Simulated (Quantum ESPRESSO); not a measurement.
# MgTe (Fm-3m) in Quantum ESPRESSO: further runs

One crystal, MgTe, is run at these levels: PBE, PBE0; tasks: single point.

All numbers are computed with Quantum ESPRESSO 7.5; they aren't measurements. Logs are shortened: lines on timing, memory, paths and dates and some standing lists are left out, and cuts for length are marked.

## Step 1: The structure

Symmetry: Fm-3m, No. 225, cubic system. The conventional cell has a = 5.945 Å, b = 5.945 Å, c = 5.945 Å, α = 90.00°, β = 90.00°, γ = 90.00°. Te (site symmetry m-3m) has 6 Mg at 2.97 Å as nearest neighbours. Around Mg (site symmetry m-3m) lie 6 Te at 2.97 Å.

The cell comes from a database or a generator and needn't be the stable form of this composition.

## Step 2: Single point, PBE

File pw.in:

```
&CONTROL
  calculation = 'scf'
  prefix = 'pwscf'
  outdir = './tmp'
  pseudo_dir = './pseudo'
  tprnfor = .true.
  tstress = .true.
  disk_io = 'nowf'
/
&SYSTEM
  ibrav = 0
  nat = 2
  ntyp = 2
  ecutwfc = 70
  nbnd = 20
  occupations = 'smearing'
  smearing = 'fd'
  degauss = 0.00367493
/
&ELECTRONS
  conv_thr = 4d-10
  electron_maxstep = 120
  mixing_beta = 0.5
/
ATOMIC_SPECIES
Te   127.6000 Te_ONCV_PBE-1.2.upf
Mg    24.3050 Mg_ONCV_PBE-1.2.upf
CELL_PARAMETERS angstrom
   0.0000000000    2.9723952200    2.9723952200
   2.9723952200    0.0000000000    2.9723952200
   2.9723952200    2.9723952200    0.0000000000
ATOMIC_POSITIONS crystal
Te     0.5000000000    0.5000000000    0.5000000000
Mg     0.0000000000    0.0000000000    0.0000000000
K_POINTS automatic
6 6 6 0 0 0
```

Potentials or basis: SG15 PBE 1.2.

Started as:

```sh
OMP_NUM_THREADS=1 mpirun -n 4 pw.x -nk 4 -in pw.in > pw.out
```

pw.out:

```text
This program is part of the open-source Quantum ESPRESSO suite
     for quantum simulation of materials; please cite
         "P. Giannozzi et al., J. Phys.:Condens. Matter 21 395502 (2009);
         "P. Giannozzi et al., J. Phys.:Condens. Matter 29 465901 (2017);
         "P. Giannozzi et al., J. Chem. Phys. 152 154105 (2020);
     in publications or presentations arising from this work. More details at

     Message from routine setup:
     using ibrav=0 with symmetry is DISCOURAGED, use correct ibrav instead

     K-points division:     npool     =       4
     Subspace diagonalization in iterative solution of the eigenvalue problem:
     a serial algorithm will be used

     G-vector sticks info
     --------------------
     sticks:   dense  smooth     PW     G-vecs:    dense   smooth      PW
     Sum        1213    1213    361                27941    27941    4477

     Using Slab Decomposition

     bravais-lattice index     =            0
     lattice parameter (alat)  =       7.9437  a.u.
     unit-cell volume          =     354.4429 (a.u.)^3
     number of atoms/cell      =            2
     number of atomic types    =            2
     number of electrons       =        26.00
     number of Kohn-Sham states=           20
     kinetic-energy cutoff     =      70.0000  Ry
     charge density cutoff     =     280.0000  Ry
     scf convergence threshold =      4.0E-10
     mixing beta               =       0.5000
     number of iterations used =            8  plain     mixing
     Exchange-correlation= PBE
                           (   1   4   3   4   0   0   0)

     celldm(1)=   7.943656  celldm(2)=   0.000000  celldm(3)=   0.000000
     celldm(4)=   0.000000  celldm(5)=   0.000000  celldm(6)=   0.000000

     crystal axes: (cart. coord. in units of alat)
               a(1) = (   0.000000   0.707107   0.707107 )
               a(2) = (   0.707107   0.000000   0.707107 )
               a(3) = (   0.707107   0.707107   0.000000 )

     reciprocal axes: (cart. coord. in units 2 pi/alat)
               b(1) = ( -0.707107  0.707107  0.707107 )
               b(2) = (  0.707107 -0.707107  0.707107 )
               b(3) = (  0.707107  0.707107 -0.707107 )

     PseudoPot. # 1 for Te read from file:
     Te_ONCV_PBE-1.2.upf
     Pseudo is Norm-conserving, Zval = 16.0
     Generated using ONCVPSP code by D. R. Hamann
     Using radial grid of  602 points,  6 beta functions with:
                l(1) =   0
                l(2) =   0
                l(3) =   1
                l(4) =   1
                l(5) =   2
                l(6) =   2

     PseudoPot. # 2 for Mg read from file:
     Mg_ONCV_PBE-1.2.upf
     Pseudo is Norm-conserving, Zval = 10.0
     Generated using ONCVPSP code by D. R. Hamann
     Using radial grid of  602 points,  4 beta functions with:
                l(1) =   0
                l(2) =   0
                l(3) =   1
                l(4) =   1

     atomic species   valence    mass     pseudopotential
     Te               16.00   127.60000     Te( 1.00)
     Mg               10.00    24.30500     Mg( 1.00)

     48 Sym. Ops., with inversion, found

   Cartesian axes

     site n.     atom                  positions (alat units)
         1        Te     tau(   1) = (   0.7071068   0.7071068   0.7071068  )
         2        Mg     tau(   2) = (   0.0000000   0.0000000   0.0000000  )

     number of k points=    16  Fermi-Dirac smearing, width (Ry)=  0.0037
                       cart. coord. in units 2pi/alat
        k(    1) = (   0.0000000   0.0000000   0.0000000), wk =   0.0092593
        k(    2) = (   0.1178511   0.1178511  -0.1178511), wk =   0.0740741
        k(    3) = (   0.2357023   0.2357023  -0.2357023), wk =   0.0740741
        k(    4) = (  -0.3535534  -0.3535534   0.3535534), wk =   0.0370370
        k(    5) = (   0.2357023   0.0000000  -0.0000000), wk =   0.0555556
        k(    6) = (   0.3535534   0.1178511  -0.1178511), wk =   0.2222222
        k(    7) = (  -0.2357023  -0.4714045   0.4714045), wk =   0.2222222
        k(    8) = (  -0.1178511  -0.3535534   0.3535534), wk =   0.2222222
        k(    9) = (   0.0000000  -0.2357023   0.2357023), wk =   0.1111111
        k(   10) = (   0.4714045   0.0000000  -0.0000000), wk =   0.0555556
        k(   11) = (  -0.1178511  -0.5892557   0.5892557), wk =   0.2222222
        k(   12) = (  -0.0000000  -0.4714045   0.4714045), wk =   0.1111111
        k(   13) = (  -0.7071068   0.0000000   0.0000000), wk =   0.0277778
        k(   14) = (  -0.2357023  -0.4714045   0.7071068), wk =   0.2222222
        k(   15) = (  -0.1178511  -0.3535534   0.5892557), wk =   0.2222222
        k(   16) = (  -0.7071068   0.2357023   0.0000000), wk =   0.1111111

     Dense  grid:    27941 G-vectors     FFT dimensions: (  45,  45,  45)

     Initial potential from superposition of free atoms

     starting charge      25.8958, renormalised to      26.0000
     Starting wfcs are random

     Self-consistent Calculation

     iteration #  1     ecut=    70.00 Ry     beta= 0.50
     Davidson diagonalization with overlap
     ethr =  1.00E-02,  avg # of iterations =  8.0

     Threshold (ethr) on eigenvalues was too large:
     Diagonalizing with lowered threshold

     Davidson diagonalization with overlap
     ethr =  1.87E-04,  avg # of iterations =  4.4

     total energy              =    -283.54918870 Ry
     estimated scf accuracy    <       0.04456705 Ry

     iteration #  2     ecut=    70.00 Ry     beta= 0.50
     Davidson diagonalization with overlap
     ethr =  1.71E-04,  avg # of iterations =  2.0

     total energy              =    -283.55287862 Ry
     estimated scf accuracy    <       0.00382116 Ry

     iteration #  3     ecut=    70.00 Ry     beta= 0.50
     Davidson diagonalization with overlap
     ethr =  1.47E-05,  avg # of iterations =  2.9

     total energy              =    -283.55322724 Ry
     estimated scf accuracy    <       0.00033307 Ry

     iteration #  4     ecut=    70.00 Ry     beta= 0.50
     Davidson diagonalization with overlap
     ethr =  1.28E-06,  avg # of iterations =  3.1

     total energy              =    -283.55326526 Ry
     estimated scf accuracy    <       0.00002399 Ry

     iteration #  5     ecut=    70.00 Ry     beta= 0.50
     Davidson diagonalization with overlap
     ethr =  9.23E-08,  avg # of iterations =  2.0

     total energy              =    -283.55326735 Ry
     estimated scf accuracy    <       0.00000041 Ry

     iteration #  6     ecut=    70.00 Ry     beta= 0.50
     Davidson diagonalization with overlap
     ethr =  1.59E-09,  avg # of iterations =  2.1

     total energy              =    -283.55326744 Ry
     estimated scf accuracy    <       0.00000004 Ry

     iteration #  7     ecut=    70.00 Ry     beta= 0.50
     Davidson diagonalization with overlap
     ethr =  1.50E-10,  avg # of iterations =  2.0

     total energy              =    -283.55326745 Ry
     estimated scf accuracy    <          1.2E-09 Ry

     iteration #  8     ecut=    70.00 Ry     beta= 0.50
     Davidson diagonalization with overlap
     ethr =  4.47E-12,  avg # of iterations =  2.0

     End of self-consistent calculation

          k = 0.0000 0.0000 0.0000 (  3479 PWs)   bands (ev):

   -67.6027 -34.3231 -34.3231 -34.3231 -27.2399 -27.2399 -27.2281 -27.2281
   -27.2281  -2.8927   8.5363   8.5363   8.5363  10.7133  14.5734  14.5734
    14.5734  16.8494  16.8495  17.2960

          k = 0.1179 0.1179-0.1179 (  3521 PWs)   bands (ev):

   -67.6030 -34.3234 -34.3232 -34.3232 -27.2398 -27.2398 -27.2279 -27.2277
   -27.2277  -2.6668   6.7279   8.3862   8.3862  11.8605  14.5148  14.5553
    14.5553  15.5971  15.5971  16.3353

          k = 0.2357 0.2357-0.2357 (  3488 PWs)   bands (ev):

   -67.6028 -34.3239 -34.3233 -34.3233 -27.2396 -27.2396 -27.2275 -27.2269
   -27.2269  -2.1150   4.6090   8.1352   8.1352  11.8672  13.4160  13.4160
    14.9995  16.9222  17.3766  17.3766

          k =-0.3536-0.3536 0.3536 (  3498 PWs)   bands (ev):

   -67.6028 -34.3241 -34.3234 -34.3234 -27.2395 -27.2395 -27.2273 -27.2265
   -27.2265  -1.7562   3.6902   8.0281   8.0281  11.7202  12.9887  12.9887
    14.6706  18.8789  19.8284  19.8284

          k = 0.2357 0.0000-0.0000 (  3515 PWs)   bands (ev):

   -67.6029 -34.3234 -34.3232 -34.3232 -27.2400 -27.2396 -27.2283 -27.2274
   -27.2274  -2.5929   6.8893   7.9322   7.9322  12.2306  13.3142  13.8658
    15.6636  15.6637  17.2389  17.7788

          k = 0.3536 0.1179-0.1179 (  3516 PWs)   bands (ev):

   -67.6029 -34.3238 -34.3234 -34.3233 -27.2400 -27.2393 -27.2281 -27.2267
   -27.2266  -2.1476   5.2822   7.5089   7.5814  11.6120  13.3552  14.2793
    15.0572  16.8059  18.2064  18.3497

          k =-0.2357-0.4714 0.4714 (  3521 PWs)   bands (ev):

   -67.6030 -34.3240 -34.3235 -34.3234 -27.2398 -27.2393 -27.2274 -27.2265
   -27.2262  -1.6860   4.0703   6.9244   7.6007  11.4591  13.4038  14.0037
    16.1079  16.7234  19.4100  19.9416

          k =-0.1179-0.3536 0.3536 (  3500 PWs)   bands (ev):

   -67.6028 -34.3240 -34.3235 -34.3234 -27.2397 -27.2394 -27.2272 -27.2267
   -27.2266  -1.8057   4.3433   6.6926   7.9783  12.0513  13.3565  13.5559
    16.1096  17.1477  17.4254  19.3079

          k = 0.0000-0.2357 0.2357 (  3513 PWs)   bands (ev):

   -67.6029 -34.3236 -34.3233 -34.3233 -27.2397 -27.2397 -27.2277 -27.2274
   -27.2270  -2.3283   5.6805   7.2227   8.4152  12.9314  13.5148  13.7763
    14.2910  15.4629  17.8089  18.2001

          k = 0.4714 0.0000-0.0000 (  3519 PWs)   bands (ev):

   -67.6029 -34.3239 -34.3234 -34.3234 -27.2404 -27.2390 -27.2287 -27.2260
   -27.2260  -1.8740   5.1794   7.0652   7.0652   9.9901  12.0764  16.8075
    17.4464  17.4464  18.3184  20.6583

          k =-0.1179-0.5893 0.5893 (  3485 PWs)   bands (ev):

   -67.6027 -34.3239 -34.3236 -34.3235 -27.2405 -27.2389 -27.2284 -27.2257
   -27.2256  -1.5189   4.6699   6.0424   6.9734   9.9833  12.7520  16.2996
    16.7482  18.7307  20.6741  20.8643

          k =-0.0000-0.4714 0.4714 (  3498 PWs)   bands (ev):

   -67.6028 -34.3238 -34.3238 -34.3235 -27.2401 -27.2391 -27.2274 -27.2263
   -27.2259  -1.4834   4.7537   5.2350   7.3541  10.7654  14.8328  14.8839
    16.5623  16.6836  18.1317  20.1514

          k =-0.7071 0.0000 0.0000 (  3490 PWs)   bands (ev):

   -67.6028 -34.3240 -34.3235 -34.3235 -27.2409 -27.2387 -27.2289 -27.2252
   -27.2252  -1.4188   4.4543   6.7227   6.7227   8.9701  11.6458  18.6447
    18.6447  19.2645  19.4708  22.1699

          k =-0.2357-0.4714 0.7071 (  3503 PWs)   bands (ev):

   -67.6028 -34.3239 -34.3235 -34.3235 -27.2401 -27.2391 -27.2279 -27.2264
   -27.2260  -1.7308   4.7928   6.2645   7.1852  11.4723  13.7029  13.7767
    16.3524  17.6512  19.4156  19.8053

          k =-0.1179-0.3536 0.5893 (  3518 PWs)   bands (ev):

   -67.6029 -34.3239 -34.3237 -34.3235 -27.2401 -27.2391 -27.2271 -27.2269
   -27.2256  -1.4832   4.5329   5.8104   6.7594  11.7226  13.2469  15.5170
    15.6938  17.5553  18.6621  20.9205

          k =-0.7071 0.2357 0.0000 (  3472 PWs)   bands (ev):

   -67.6026 -34.3239 -34.3236 -34.3236 -27.2405 -27.2389 -27.2280 -27.2262
   -27.2252  -1.3896   4.8474   5.8965   5.9652  10.8292  13.3387  15.0178
    16.8662  19.0394  20.1509  21.2028

     the Fermi energy is     8.7655 ev

!    total energy              =    -283.55326745 Ry
     estimated scf accuracy    <          2.1E-10 Ry
     smearing contrib. (-TS)   =      -0.00001969 Ry
     internal energy E=F+TS    =    -283.55324776 Ry

     The total energy is F=E-TS. E is the sum of the following terms:
     one-electron contribution =    -149.15789952 Ry
     hartree contribution      =      74.40905857 Ry
     xc contribution           =     -32.47176730 Ry
     ewald contribution        =    -176.33263950 Ry

     convergence has been achieved in   8 iterations

     Forces acting on atoms (cartesian axes, Ry/au):

     atom    1 type  1   force =     0.00000000   -0.00000000    0.00000000
     atom    2 type  2   force =    -0.00000000    0.00000000   -0.00000000

     Total force =     0.000000     Total SCF correction =     0.000000

     Computing stress (Cartesian axis) and pressure

          total   stress  (Ry/bohr**3)                   (kbar)     P=        5.87
   0.00003992   0.00000000   0.00000000            5.87        0.00        0.00
   0.00000000   0.00003992   0.00000000            0.00        5.87        0.00
   0.00000000  -0.00000000   0.00003992            0.00       -0.00        5.87

=------------------------------------------------------------------------------=
   JOB DONE.
=------------------------------------------------------------------------------=
```

It took 5.8 s on 4 MPI ranks of Arm Neoverse V2, shared host; peak memory 0.28 GiB.

What came out:

```yaml
Free_energy: -3857.9387 eV
Pressure: 0.6 GPa
Band_gap_on_the_k_mesh: 0.43 eV, indirect (least direct gap 2.18 eV)
```

Levels at points of the mesh, in eV from the valence-band top:
```csv
k point,band 11,band 12,band 13,band 14,band 15,band 16
"(0.00, 0.00, 0.00)",0.00,0.00,0.00,2.18,6.04,6.04
"(0.00, 0.00, -0.50)",-4.85,-0.51,-0.51,3.18,4.45,4.45
"(0.00, -0.50, -0.50)",-4.08,-1.81,-1.81,0.43,3.11,10.11
```

Caveat: spin-orbit coupling is left out, which moves the levels of the heavy elements.

[end of part 1 of 2]
